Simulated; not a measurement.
# Several inputs for SrNb2Bi2O9

Cell: a COD entry whose atoms were relaxed with PBE, the cell held.

```cif
data_SrNb2Bi2O9
_symmetry_space_group_name_H-M 'Cmc2_1'
_symmetry_Int_Tables_number 36
_cell_length_a 25.0000
_cell_length_b 5.5060
_cell_length_c 5.5060
_cell_angle_alpha 90.000
_cell_angle_beta 90.000
_cell_angle_gamma 90.000
loop_
_atom_site_label
_atom_site_type_symbol
_atom_site_symmetry_multiplicity
_atom_site_Wyckoff_symbol
_atom_site_fract_x
_atom_site_fract_y
_atom_site_fract_z
Sr Sr 4 a 0.5000 0.7462 0.0197
Nb Nb 8 b 0.4150 0.7521 0.5079
Bi Bi 8 b 0.6994 0.2757 0.5672
O11 O 8 b 0.3417 0.6840 0.4859
O15 O 8 b 0.2515 0.9913 0.2925
O19 O 8 b 0.5870 0.9564 0.1958
O23 O 8 b 0.9314 0.9707 0.2645
O27 O 4 a 0.5000 0.8007 0.4818
```

One atom of each set is listed; the run and its k-mesh use a cell of 28 atoms with edges of 12.80, 12.80, 5.51 Å.

Reference run. All values are calculated (DFT, PBE, plane waves and PAW, scalar-relativistic, 420 eV cutoff, Γ-centred 4×4×4 k-points, Fermi–Dirac smearing 0.02 eV), not measured.

It gives V_zz (10²¹ V/m²) Bi -29.9 (η 0.54), Nb 4.57 (η 0.55), Sr -3.38 (η 0.81), among others. Each of these runs changes the input as listed (caps on SCF iterations aside):

A. scf.eigensolver.kind: not typed → davidson; scf.initial_density.chi_scale: not typed → 0.0
B. hamiltonian.xc: pbe → lda; scf.occupations.width: 0.02 → not typed; scf.occupations.method: fermi_dirac → tetrahedron; kpoints.mp_grid.grid: [4, 4, 4] → [6, 6, 6]

(1) How does each run end, and how far do the gradients move?

Results:

(1) 

| run | Bi V_zz (η) | Nb V_zz (η) | Sr V_zz (η) | largest change of a gradient tensor, all atoms | note |
| --- | --- | --- | --- | --- | --- |
| A | -29.9 (0.54) | 4.57 (0.55) | -3.38 (0.81) | 0.00 | converged |
| B | -28.5 (0.56) | 4.70 (0.55) | -3.38 (0.77) | 1.44 | converged; another functional |

Run B moves them most, on Bi (V_zz from -29.9 to -28.5); against its own size the tensor moves most on O19 among sites above 0.3 (by 0.35, V_zz from 1.39 to 1.10).

Run B changes hamiltonian.xc, kpoints.mp_grid.grid together, so the table can't tell their shares apart.

On the reference run: At this cell the principal stresses reach 5 GPa in size with PBE, which can matter for small gradients. Spin–orbit coupling is left out, which by the program's warning shifts gradients at and beside heavy atoms such as Bi by some per cent, and by up to a factor of two.

Timing: 3 timed runs behind this (inputs of 28 atoms) needed 92 s to 5.5 min of wall time each, on 4 threads of Arm Neoverse V2. Launch command: `dft run input.yaml --threads 4 --pin off --max-ram 8192MiB --backend cpu --events-out ev --progress --plain --runs-dir out`. The hosts were shared with other jobs. The program was a development build.
